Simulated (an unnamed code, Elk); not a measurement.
## Se: computed DOS

Space group P3_221 (No. 154). a = 4.355 Å, b = 4.355 Å, c = 4.949 Å, α = 90.00°, β = 90.00°, γ = 120.00°
```csv
atom,site,symmetry,x,y,z
Se,3b,.2.,0.2170,0.0000,0.1667
```

The runs use the primitive cell with vectors (4.355, 0.000, 0.000), (-2.178, 3.772, 0.000), (0.000, 0.000, 4.949) Å, to which the k mesh refers.

The cell comes from COD entry 9008579, which wasn't checked; take it as a given geometry.

All numbers below come from Elk 11.2.3 with local patches, DFT, PBE, all-electron APW+lo, Dirac cores, scalar-relativistic bands.

Numerical set-up: a Γ-centred 7×7×6 k mesh, Fermi–Dirac smearing of 0.0272 eV, R·Kmax = 8 on the mean sphere radius, lmax = 10, no spin polarisation; the unnamed code's LAPW agrees with Elk's plain run of this crystal within 0.15 eV in the gap (where the two part, Elk's levels and gaps are left out).

States per eV and cell, averaged over 0.4 eV, from -9.8 to 5.8 eV, with energies (bin centres) from the valence-band top; empty bins are left out. The partial columns, the largest 3 alone, are parts inside the muffin-tin spheres by angular momentum, or the part between the spheres (interstitial), summed over atoms of an element.

```json
{"E (eV)": "-9.7", "total": "0.24", "interstitial": "0.06", "Se p": "0.01", "Se s": "0.17"}
{"E (eV)": "-9.3", "total": "0.03", "interstitial": "0.01", "Se p": "0.00", "Se s": "0.02"}
{"E (eV)": "-6.2", "total": "0.19", "interstitial": "0.10", "Se p": "0.08", "Se s": "0.00"}
{"E (eV)": "-5.9", "total": "1.15", "interstitial": "0.60", "Se p": "0.52", "Se s": "0.01"}
{"E (eV)": "-5.5", "total": "2.46", "interstitial": "1.31", "Se p": "1.08", "Se s": "0.04"}
{"E (eV)": "-5.1", "total": "3.34", "interstitial": "1.77", "Se p": "1.45", "Se s": "0.09"}
{"E (eV)": "-4.7", "total": "2.26", "interstitial": "1.19", "Se p": "0.97", "Se s": "0.08"}
{"E (eV)": "-4.3", "total": "1.51", "interstitial": "0.79", "Se p": "0.64", "Se s": "0.06"}
{"E (eV)": "-3.9", "total": "1.63", "interstitial": "0.85", "Se p": "0.70", "Se s": "0.06"}
{"E (eV)": "-3.5", "total": "2.32", "interstitial": "1.21", "Se p": "1.01", "Se s": "0.09"}
{"E (eV)": "-3.2", "total": "0.85", "interstitial": "0.45", "Se p": "0.36", "Se s": "0.03"}
{"E (eV)": "-2.8", "total": "0.96", "interstitial": "0.53", "Se p": "0.38", "Se s": "0.04"}
{"E (eV)": "-2.4", "total": "1.67", "interstitial": "0.90", "Se p": "0.70", "Se s": "0.05"}
{"E (eV)": "-2.0", "total": "2.99", "interstitial": "1.57", "Se p": "1.30", "Se s": "0.08"}
{"E (eV)": "-1.6", "total": "3.21", "interstitial": "1.66", "Se p": "1.43", "Se s": "0.07"}
{"E (eV)": "-1.2", "total": "2.16", "interstitial": "1.10", "Se p": "1.00", "Se s": "0.04"}
{"E (eV)": "-0.8", "total": "2.42", "interstitial": "1.19", "Se p": "1.17", "Se s": "0.04"}
{"E (eV)": "-0.5", "total": "1.60", "interstitial": "0.75", "Se p": "0.79", "Se s": "0.04"}
{"E (eV)": "-0.1", "total": "0.40", "interstitial": "0.18", "Se p": "0.20", "Se s": "0.01"}
{"E (eV)": "1.1", "total": "0.09", "interstitial": "0.04", "Se p": "0.04", "Se s": "0.01"}
{"E (eV)": "1.5", "total": "1.52", "interstitial": "0.73", "Se p": "0.65", "Se s": "0.09"}
{"E (eV)": "1.9", "total": "2.82", "interstitial": "1.40", "Se p": "1.17", "Se s": "0.16"}
{"E (eV)": "2.2", "total": "2.69", "interstitial": "1.36", "Se p": "1.12", "Se s": "0.13"}
{"E (eV)": "2.6", "total": "2.95", "interstitial": "1.45", "Se p": "1.31", "Se s": "0.09"}
{"E (eV)": "3.0", "total": "2.69", "interstitial": "1.26", "Se p": "1.27", "Se s": "0.06"}
{"E (eV)": "3.4", "total": "1.66", "interstitial": "0.73", "Se p": "0.85", "Se s": "0.03"}
{"E (eV)": "3.8", "total": "0.92", "interstitial": "0.38", "Se p": "0.50", "Se s": "0.01"}
{"E (eV)": "4.2", "total": "0.22", "interstitial": "0.09", "Se p": "0.12", "Se s": "0.00"}
{"E (eV)": "5.3", "total": "0.05", "interstitial": "0.04", "Se p": "0.00", "Se s": "0.00"}
{"E (eV)": "5.7", "total": "0.99", "interstitial": "0.81", "Se p": "0.08", "Se s": "0.01"}
```

Q: Which of the resolved shells contributes most in the top eV of the valence band?

A: Se p, with 49 % of all states there; Se s follows with 2 %.

Wall times with 3 atoms in the input: unnamed code, 2.7 min on one thread (processor not recorded). The unnamed code was a development build.
